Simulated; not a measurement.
## MoPt: the effect of functional

Crystal: MoPt.

```
Pt Mo
1.0
     2.78334    0.00000    0.00000
    -1.39167    2.41044    0.00000
     0.00000    0.00000    4.46590
Pt Mo
1 1
Direct
  0.33333 0.66667 0.50000
  0.66667 0.33333 0.00000
```

The cell comes from a database or a generator and needn't be the stable form of this composition.

The cell isn't the ideal one: volume scaled by 0.96.

Alike in all runs:

| Quantity | Value |
| --- | --- |
| Program | unnamed code |
| Task | single point |
| Potentials or basis | all-electron LAPW, scalar-relativistic |
| Cutoff | 268 eV (chosen from the basis error) |
| Basis error allowed | 0.001 eV/atom |
| k mesh | 11 × 11 × 6 |
| Occupations | fermi-dirac, width 0.05 eV |
| Spin | no spin polarisation |

Question: One run gave: pressure 5.0 GPa. Which functional did it use?
A. LDA
B. PBEsol
C. r2SCAN

Answer: C.

```tsv
functional	pressure (GPa)
LDA	-5.1
PBEsol	0.1
r2SCAN	5.0
```

Time and hardware: 3 timed runs behind this (inputs of 2 atoms) needed 93 s to 2.1 min of wall time each, on one thread of Intel Xeon at 2.5 GHz (Skylake/Cascade Lake). The hosts were shared, so the times are rough. The program was a development build.
